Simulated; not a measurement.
NbRu:

```xyz
2
Lattice="3.1840 0.0000 0.0000 0.0000 3.1840 0.0000 0.0000 0.0000 3.1840" Properties=species:S:1:pos:R:3 pbc="T T T"
Ru    1.5920    1.5920    1.5920
Nb    0.0000    0.0000    0.0000
```

Base run:

| Item | Value |
| --- | --- |
| Program | unnamed code |
| Functional | PBEsol |
| Potentials or basis | all-electron LAPW, scalar-relativistic |
| Cutoff | 247 eV |
| Density cutoff | 989 eV |
| Basis error allowed | 0.001 eV/atom |
| k mesh | 8 × 8 × 8 |
| Occupations | fermi-dirac, width 0.05 eV |
| Spin | no spin polarisation |

Its results: pressure -9.6 GPa.

Task: The run is repeated on the same cell with these changes: functional from PBEsol to LDA. What comes out?

Result: Pressure -14.1 GPa.

LDA binds more tightly than PBEsol, so the same cell stands under less pressure.

Not every run made on this cell is shown here.

Wall times with 2 atoms in the input: LDA band structure, 18 s; PBEsol band structure, 18 s. They ran on one thread of Arm Neoverse V2. This isn't a like-for-like benchmark. The hosts were shared, so the times are rough. The program was a development build.
